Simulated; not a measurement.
Two inputs for V2O5

Cell: a COD entry.

Space group Pmmn:1 (No. 59); a = 3.5710, b = 11.5440, c = 4.3830 Å.

```csv
site,Wyckoff,site symmetry,x,y,z
V,4e,m..,0.0000,0.3512,0.8914
O5,4e,m..,0.0000,0.1809,0.0028
O9,4e,m..,0.0000,0.3545,0.5303
O13,2b,mm2,0.0000,0.5000,0.9992
```

One atom of each set is listed.

Reference run. The numbers come from a DFT calculation (PBE, plane waves and PAW, scalar-relativistic, 420 eV cutoff, Γ-centred 6×2×5 k-points, Fermi–Dirac smearing 0.02 eV).

**Question.** The input is changed as follows: `scf.initial_density.chi_scale`: not typed → 0.3; `basis.ecutwfc`: not typed → 200 eV. What happens to V_zz (10²¹ V/m²) and η?

**Answer.** 

```json
{"site": "V", "V_zz reference": "-0.70", "η reference": "0.31", "V_zz changed": "0.21", "η changed": "0.80"}
{"site": "O5", "V_zz reference": "-5.15", "η reference": "0.69", "V_zz changed": "-4.03", "η changed": "0.77"}
{"site": "O9", "V_zz reference": "-1.19", "η reference": "0.71", "V_zz changed": "0.74", "η changed": "0.89"}
{"site": "O13", "V_zz reference": "-6.08", "η reference": "0.01", "V_zz changed": "-5.04", "η changed": "0.12"}
```

The largest change of V_zz along a kept axis is on O5, from -5.15 to -4.03. In per cent, |V_zz| changes by -22 to -17 on O (all sites that start above 0.5, bar those whose gradient vanishes or changes sign or whose main axis turns by over 40°). On O9, V the largest principal value lies along another axis in the second run, so the two V_zz can't be compared directly. At these positions the changed run has forces up to 1.3 eV/Å, so its atoms aren't at their own equilibrium. Its pressure is 18 GPa, against 2 GPa in the reference run. SCF iterations: 10 and 15. New warnings: cutoff below recommended. In the changed run the cutoff of 200 eV lies below the one recommended for these PAW files, so its values aren't converged ones.

Cost: of two timed runs behind this (inputs of 14 atoms), the shorter took 21 s of wall time and the longer 32 s, on one thread of Arm Neoverse V1. Launch command: `dft run input.yaml --threads 1 --pin off --max-ram 2560MiB --backend cpu --events-out ev --progress --plain --runs-dir out`. The hosts were shared with other jobs. The program was a development build.
